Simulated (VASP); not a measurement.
BaSO4:

```
Ba S O
1.0
     0.00000    3.69878    3.69878
     3.69878    0.00000    3.69878
     3.69878    3.69878    0.00000
Ba S O
1 1 4
Direct
  0.50000 0.50000 0.50000
  0.00000 0.00000 0.00000
  0.88361 0.88361 0.88361
  0.34916 0.88361 0.88361
  0.88361 0.88361 0.34916
  0.88361 0.34916 0.88361
```

The cell comes from a database or a generator and needn't be the stable form of this composition.

* Program: VASP 6.6.1
* Task: single point
* Functional: PBE
* Potentials or basis: VASP PAW PBE potentials, release 64 (Ba_sv, S, O)
* Cutoff: 520 eV
* k mesh: 6 × 6 × 6
* Occupations: fermi-dirac, width 0.05 eV
* Spin: no spin polarisation

On this cell: pressure 0.1 GPa; largest force 0.018 eV/Å; band gap on the k mesh 4.49 eV, indirect (least direct gap 4.50 eV).

The same run follows on a disturbed copy (atoms moved at random, drawn with an rms of 0.05 Å):

```
CELL_PARAMETERS angstrom
0.00000 3.69878 3.69878
3.69878 0.00000 3.69878
3.69878 3.69878 0.00000
ATOMIC_POSITIONS crystal
Ba 0.50070 0.50920 0.48129
S 0.99731 0.99883 0.00328
O 0.87840 0.88176 0.88644
O 0.34373 0.87759 0.89096
O 0.87710 0.88120 0.35669
O 0.88307 0.34562 0.88828
```

Problem. What changes?

Solution. The energy moves by +3.0 meV/atom; pressure -0.2 GPa; largest force 1.176 eV/Å; band gap on the k mesh 4.47 eV, indirect (least direct gap 4.47 eV).

Forces on the atoms (eV/Å):
```
Ba   0.039  0.060 -0.020
S   -0.022 -0.081 -1.173
O    0.392  0.313  0.353
O   -0.226  0.256  0.268
O   -0.348 -0.371  0.357
O    0.165 -0.177  0.214
```

Stress tensor (GPa, compression positive):
```
-0.34 -1.32  0.04
-1.32 -0.14  0.17
 0.04  0.17 -0.19
```

Caveats: spin-orbit coupling is left out, which moves the levels of the heavy elements.

A k mesh can miss the band edges.

Run times: of two timed runs behind this (PBE single point; inputs of 6 atoms), the shorter took 38 s of wall time and the longer 3.5 min, on one MPI rank of Intel Xeon 6975P-C (Granite Rapids). Launch command: `mpirun -np 1 vasp_std > vasp.out`. The hosts were shared, so the times are rough.
